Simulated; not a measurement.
Barrier of one jump, Na in SnS

Computed with an electronic-structure code, DFT PBE, scalar-relativistic, plane waves, PAW. (420 eV cutoff, 3×3×2 k-mesh, shifted by half a step, Gaussian smearing of 0.02 eV, no spin polarisation)

Host crystal, relaxed:

```
Sn S
1.0
    11.44744    0.00000    0.00000
     0.00000    4.02226    0.00000
     0.00000    0.00000    4.45657
Sn S
4 4
Direct
  0.62153 0.25000 0.36950
  0.37847 0.75000 0.63050
  0.87847 0.75000 0.86950
  0.12153 0.25000 0.13050
  0.34985 0.25000 0.02261
  0.65015 0.75000 0.97739
  0.15015 0.75000 0.52261
  0.84985 0.25000 0.47739
```

In a supercell of 16 host sites with charge +1, interstitial Na hops to an equivalent place, moving 2.16 Å between the relaxed ends. Climbing-image nudged elastic band at fixed cell with images 0 (start) to 6 (end), the path measured over all atoms, converged to 0.05 eV/Å; the order of the saddle wasn't checked, and the small cell leaves errors of about a tenth of an eV.

Supercell rows in host cell vectors: 0 1 -1; 0 1 1; 1 0 0. Na was set at (0.042, 0.250, 0.650) of the host cell.

At the relaxed start Na has 1 S at 2.52 Å, 2 S at 2.64 Å, 1 Sn at 2.88 Å, 1 Sn at 3.00 Å.

(1) What barrier does the band give, and what surrounds the atom at the top?

## Answers

(1) 0.09 eV at image 3, where Na has 2 S at 2.51 Å, 2 Sn at 3.12 Å.

Cost: 1 run of about 110 core-minutes, on Arm Neoverse V2 (shared hosts).